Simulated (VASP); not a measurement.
# SrO, cohesive energy: which settings are enough?

SrO, Fm-3m (no. 225), 2 atoms in the cell. PBE; PAW potentials Sr_sv, O (PBE set). VASP 6.6.1.

Wanted: cohesive energy within 0.01 eV/atom.

The series start from Cutoff ENCUT (eV): 525; box of the atom (Å): 12; SIGMA of the atom: 0.002; k spacing (1/Å): 0.3; SIGMA of the crystal: 0.05; PREC: Accurate; LASPH: .TRUE.. Each series keeps the choices made before it, and each single choice may use up half of a tolerance. Times cover all steps of a run.

## Cutoff ENCUT (eV)

| Cutoff ENCUT (eV) | Cohesive energy (eV/atom) | Time (s) |
|---|---|---|
| 400 | 5.074 | 158 |
| 460 | 5.061 | 263 |
| 525 | 5.058 | 190 |
| 725 (reference) | 5.060 | 294 |

## Box of the atom (Å)

| Box of the atom (Å) | Cohesive energy (eV/atom) | Time (s) |
|---|---|---|
| 8 | 4.927 | 47 |
| 10 | 5.043 | 92 |
| 12 | 5.061 | 263 |
| 15 (reference) | 5.064 | 312 |

## SIGMA of the atom

| SIGMA of the atom | Cohesive energy (eV/atom) | Time (s) |
|---|---|---|
| 0.1 | 5.061 | 262 |
| 0.05 | 5.061 | 280 |
| 0.01 | 5.061 | 326 |
| 0.002 (reference) | 5.061 | 263 |

## k spacing (1/Å)

| k spacing (1/Å) | Cohesive energy (eV/atom) | Time (s) |
|---|---|---|
| 0.55 | 5.060 | 258 |
| 0.4 | 5.061 | 261 |
| 0.3 | 5.061 | 262 |
| 0.2 (reference) | 5.061 | 267 |

## SIGMA of the crystal

| SIGMA of the crystal | Cohesive energy (eV/atom) | Time (s) |
|---|---|---|
| 0.2 | 5.060 | 260 |
| 0.1 | 5.060 | 260 |
| 0.05 | 5.060 | 258 |
| 0.01 (reference) | 5.060 | 259 |

## PREC

| PREC | Cohesive energy (eV/atom) | Time (s) |
|---|---|---|
| Accurate | 5.060 | 260 |
| Normal | 5.059 | 223 |

## LASPH

| LASPH | Cohesive energy (eV/atom) | Time (s) |
|---|---|---|
| .TRUE. | 5.060 | 260 |
| .FALSE. | 5.058 | 311 |

## Question

The rows run from the loosest to the tightest (no order: PREC, LASPH). For each series: choose the loosest value from which every tighter one stays within half of the tolerance; where there is no order, keep the first row unless others stay within half of the tolerance and take at least 30 % less time, and then take the fastest.

## Answer

- Cutoff ENCUT (eV): 460
- box of the atom (Å): 12
- SIGMA of the atom: 0.1
- k spacing (1/Å): 0.55
- SIGMA of the crystal: 0.2
- PREC: Accurate
- LASPH: .TRUE.

- Cutoff ENCUT (eV): the chosen value ran slower here than the next tighter one.
- SIGMA of the atom: the looser choice saves no time here (262 s against 263 s for 0.002).
- k spacing (1/Å): the looser choice saves no time here (258 s against 267 s for 0.2).
- SIGMA of the crystal: the looser choice saves no time here (260 s against 259 s for 0.01).

Also changed on the way: k-point spacing (1/Å): from 0.3 to 0.55.

A joint check of all choices isn't shown.

## The input

INCAR.step1:
```
SYSTEM = SrO
PREC = Accurate
ENCUT = 460
EDIFF = 1E-6
ISMEAR = 0
SIGMA = 0.1
LREAL = .FALSE.
LASPH = .TRUE.
ALGO = All
NELM = 300
LWAVE = .FALSE.
LCHARG = .FALSE.
GGA = PE
ISYM = 0
ISPIN = 2
MAGMOM = 0
ISEARCH = 1
LMAXMIX = 4
NBANDS = 11
```

INCAR.step2, as INCAR.step1 but for:
```
- MAGMOM = 0
- NBANDS = 11
+ MAGMOM = 2
+ NBANDS = 9
```

INCAR.step3:
```
SYSTEM = SrO
PREC = Accurate
ENCUT = 460
EDIFF = 1E-6
ISMEAR = 0
SIGMA = 0.2
LREAL = .FALSE.
LASPH = .TRUE.
ALGO = Normal
NELM = 120
LWAVE = .FALSE.
LCHARG = .FALSE.
GGA = PE
KPAR = 4
```

KPOINTS.step1:
```
Automatic mesh
0
Gamma
  1 1 1
  0 0 0
```

KPOINTS.step3:
```
Automatic mesh
0
Gamma
  4 4 4
  0 0 0
```

POSCAR.step1:
```
Sr
1.0
   12.0000000000      0.0000000000      0.0000000000
    0.0000000000     12.4000000000      0.0000000000
    0.0000000000      0.0000000000     12.8000000000
Sr
1
Direct
    0.5000000000      0.5000000000      0.5000000000
```

POSCAR.step2:
```
O
1.0
   12.0000000000      0.0000000000      0.0000000000
    0.0000000000     12.4000000000      0.0000000000
    0.0000000000      0.0000000000     12.8000000000
O
1
Direct
    0.5000000000      0.5000000000      0.5000000000
```

POSCAR.step3:
```
SrO
1.0
    3.6797148999      0.0000000000      0.0000000000
    1.8398574499      3.1867265820      0.0000000000
    1.8398574499      1.0622421940      3.0044746345
Sr O
1 1
Direct
    0.5000000000      0.5000000000      0.5000000000
    0.0000000000      0.0000000000      0.0000000000
```

Commands (each step's output is kept before the next begins):
```
cat potpaw_PBE.64/Sr_sv/POTCAR > POTCAR
cp INCAR.step1 INCAR
cp KPOINTS.step1 KPOINTS
cp POSCAR.step1 POSCAR
mpirun -np 4 vasp_gam > vasp.out
cat potpaw_PBE.64/O/POTCAR > POTCAR
rm WAVECAR CHG
cp INCAR.step2 INCAR
cp POSCAR.step2 POSCAR
mpirun -np 4 vasp_gam > vasp.out
cat potpaw_PBE.64/Sr_sv/POTCAR potpaw_PBE.64/O/POTCAR > POTCAR
rm WAVECAR CHG
cp INCAR.step3 INCAR
cp KPOINTS.step3 KPOINTS
cp POSCAR.step3 POSCAR
mpirun -np 4 vasp_std > vasp.out
```

The chosen input took VASP 6.6.1 260 s on 4 cores (Intel Xeon Platinum 8488C (Sapphire Rapids)), a shared host.
